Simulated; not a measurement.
A 5-atom cell of SrZn2As2 (P-3m1) from a materials database, relaxed with r2SCAN, was run in a PAW code under altered settings. All numbers are computed, without spin polarisation but where a row says otherwise.

```xyz
5
Lattice="4.2156 0.0000 0.0000 -2.1078 3.6509 0.0000 0.0000 0.0000 7.2671" Properties=species:S:1:pos:R:3 pbc="T T T"
Sr    0.0000    0.0000    0.0000
Zn    2.1078    1.2170    2.7003
Zn    0.0000    2.4339    4.5668
As    2.1078    1.2170    5.2897
As    0.0000    2.4339    1.9774
```

The base run's other keys:
```yaml
kpoints:
  mp_grid: { grid: [6, 6, 2] }
hamiltonian:
  xc: hse06
scf:
  occupations: { method: fixed }
  n_extra_bands: 5
```

It takes 19 iterations with 2143 plane waves at 420 eV and 14 k points, and leaves a mean stress of +0.88 GPa. The gap over this mesh is 1.148 eV. It ran on 4 threads of Arm Neoverse N1, with other jobs on the host.

Outcomes, with energy and stress as changes against the base:

| setting | outcome | ΔF (meV/atom) | Δ mean stress (GPa) | gap on the mesh (eV) | iterations | wall time |
| --- | --- | --- | --- | --- | --- | --- |
| PBE hybrid, exx coeff 0.75, omega 0.1 1/Å | converged | – | -1.2 | 3.534 | 27 | 71 s |
| scf.occupations: fermi_dirac 0.001 | converged | 0.0 | 0.0 | 1.148 | 19 | 54 s |

A dash marks a value that wasn't obtained or can't be compared. Stress is positive in compression. The base took 54 s. The base's mesh is coarse for a hybrid, so its own values aren't converged.

- PBE hybrid, exx coeff 0.75, omega 0.1 1/Å. That is 75 % exact exchange, screened with ω = 0.1 1/Å, against HSE06's 25 % screened at 0.208 1/Å. The mean stress moves by -1.2 GPa and the gap on the mesh by +2.387 eV (to 3.534). Totals of different functionals aren't comparable. The program warns that on this mesh the truncation of the exchange isn't bounded, so part of the change can be an error of the mesh.

Within 1 meV an atom, 0.1 GPa and 0.005 eV of the base stay: scf.occupations: fermi_dirac 0.001.

Spin-orbit coupling is left out.

The stress of a hybrid is loosely converged in these runs.

The meshes of the hybrids are coarse, so their gaps aren't converged to the digits shown.
